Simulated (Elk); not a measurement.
## Turning relativity up and down in IrW

```xyz
4
Lattice="4.4520 0.0000 0.0000 0.0000 2.7600 0.0000 0.0000 0.0000 4.8110" Properties=species:S:1:pos:R:3 pbc="T T T"
Ir    1.1130    1.3800    3.2089
Ir    3.3390    1.3800    1.6021
W     1.1130    0.0000    0.8034
W     3.3390    0.0000    4.0076
```

The cell is entry 1523681 of the Crystallography Open Database, unrelaxed.

Computed with Elk 11.2.3 (with local patches); functional PBE, scalar-relativistic. Settings: a Γ-centred 6×10×6 k mesh, Fermi–Dirac smearing of 0.054 eV, R·Kmax = 7.5, lmax = 8, sphere radii Ir 2.45, W 2.45 bohr, no spin polarisation. Methods: all-electron APW+lo with Dirac cores.

Spin–orbit coupling is left out of the bands (the Dirac cores keep it), which matters for the heavy atoms. Elk's basis wasn't converged run by run.

The speed of light is multiplied by the factor in the first column at a fixed cell: 100 is the non-relativistic limit, and factors under 1 make relativity stronger than in nature. Core levels are depths below the Fermi level (valence top where gapped); d and s states are counted within 12 eV under the Fermi level.

```csv
c/c0,"N(EF), interpolated DOS (states/eV/atom)",Ir 5s (eV),Ir 4p splitting (eV),centre of filled d (eV),filled s in the sphere (e),"sphere electrons − Z, Ir"
0.85,0.61,103.6,130.78,-3.37,0.61,-1.604
0.9,?,98.9,111.42,-3.38,0.57,-1.597
1,0.69,92.3,84.31,-3.37,0.52,-1.582
1.3,0.77,82.6,44.74,-3.39,0.45,-1.549
100,0.81,71.6,0.01,-3.47,?,-1.491
```

Task: What belongs in the row "0.9", column "N(EF), interpolated DOS (states/eV/atom)"?

Result: 0.64.

Task: What belongs in the row "100", column "filled s in the sphere (e)"?

Result: 0.36.

Task: How does the Ir 4p splitting scale with c?

Result: From c/c0 = 0.85 to 1.3 it falls from 130.78 to 44.74 eV, a power of c^-2.52. First-order theory gives c^−2; the excess comes from higher orders in (Z/c)², which pull the p1/2 state in.

Cost: 5 timed runs behind this (inputs of 4 atoms) needed 4.9 to 5.7 min of wall time each (median 5.2 min), on one thread of Arm Neoverse N1. Launch command: `OMP_NUM_THREADS=1 elk`. The hosts were shared with other jobs.
